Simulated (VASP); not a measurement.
# Li₂O: G0W0 on PBE, by tags set and frequency points

Li₂O, Fm-3m (no. 225), 3 atoms in the cell. PBE, GW; PAW potentials O_GW, Li_GW (PBE set).

| Tags set | Frequency points | Quasiparticle gap on the mesh (eV) | Gap of the starting point on the mesh (eV) | Quasiparticle gap at the zone centre (eV) | Starting gap at the zone centre (eV) | Correction of the gap between the band edges on the mesh (eV) | Time (s) |
|---|---|---|---|---|---|---|---|
| NOMEGA = 48, OMEGAMAX left out | 48 | 7.45 | 5.10 | 7.45 | 5.10 | 2.36 | 18 |
| NOMEGA = 48, OMEGAMAX = 30 | 48 | 7.49 | 5.10 | 7.49 | 5.10 | 2.39 | 19 |
| NOMEGA = 96, OMEGAMAX left out | 96 | 7.49 | 5.10 | 7.49 | 5.10 | 2.39 | 19 |
| NOMEGA = 96, OMEGAMAX = 30 | 96 | 7.46 | 5.10 | 7.46 | 5.10 | 2.36 | 17 |
| NOMEGA = 96, OMEGAMAX = 20 | 96 | 7.49 | 5.10 | 7.49 | 5.10 | 2.39 | 17 |
| NOMEGA = 96, OMEGAMAX = 60 | 96 | 7.47 | 5.10 | 7.47 | 5.10 | 2.38 | 20 |
| NOMEGA = 200, OMEGAMAX left out | 200 | 7.43 | 5.10 | 7.43 | 5.10 | 2.33 | 19 |
| NOMEGA = 200, OMEGAMAX = 30 | 200 | 7.42 | 5.10 | 7.42 | 5.10 | 2.33 | 21 |

Limits: the gaps are those between levels on the 3 × 3 × 3 mesh, and the dielectric constant is that of this mesh, not the crystal's own; the mesh is coarse, so gaps may be off by 0.1 eV or more.

## Input of the first row

INCAR.step1:
```
SYSTEM = Li2O
PREC = Accurate ; ENCUT = 500
ISMEAR = 0 ; SIGMA = 0.05
LASPH = .True. ; LREAL = .False.
GGA = PE ; ALGO = Normal
EDIFF = 1E-8 ; NELM = 150
LWAVE = .True. ; LCHARG = .False.
KPAR = 4
```

INCAR.step2, as INCAR.step1 but for:
```
- ALGO = Normal
- NELM = 150
+ ALGO = Exact
+ NELM = 1
+ ISTART = 1
+ NBANDS = 116
+ LOPTICS = .True.
```

INCAR.step3:
```
SYSTEM = Li2O
PREC = Accurate ; ENCUT = 500
ISMEAR = 0 ; SIGMA = 0.05
LASPH = .True. ; LREAL = .False.
GGA = PE ; ALGO = EVGW0
NBANDS = 116 ; NBANDSGW = 8
ENCUTGW = 160 ; NOMEGA = 48
PRECFOCK = Fast ; ISTART = 1
LWAVE = .False. ; LCHARG = .False.
NELMGW = 1 ; KPAR = 4
```

KPOINTS:
```
k-points
0
Gamma
  3 3 3
```

POSCAR:
```
Li2O
1.0
    0.0000000000      2.3268543819      2.3268543819
    2.3268543819      0.0000000000      2.3268543819
    2.3268543819      2.3268543819      0.0000000000
O Li
1 2
Direct
    0.0000000000      0.0000000000      0.0000000000
    0.2500000000      0.2500000000      0.2500000000
    0.7500000000      0.7500000000      0.7500000000
```

Commands (each step's output is kept before the next begins):
```
cat potpaw_PBE.64/O_GW/POTCAR potpaw_PBE.64/Li_GW/POTCAR > POTCAR
cp INCAR.step1 INCAR
mpirun -np 4 vasp_std > vasp.out
cp INCAR.step2 INCAR
mpirun -np 4 vasp_std > vasp.out
cp INCAR.step3 INCAR
mpirun -np 4 vasp_std > vasp.out
```

Changes of the last row against the first:
```
(step 3)
- NOMEGA = 48
+ NOMEGA = 200
+ OMEGAMAX = 30
```

VASP 6.6.1 took 18 s on 4 cores (AMD EPYC 7R43 (Zen 3)), a shared host.
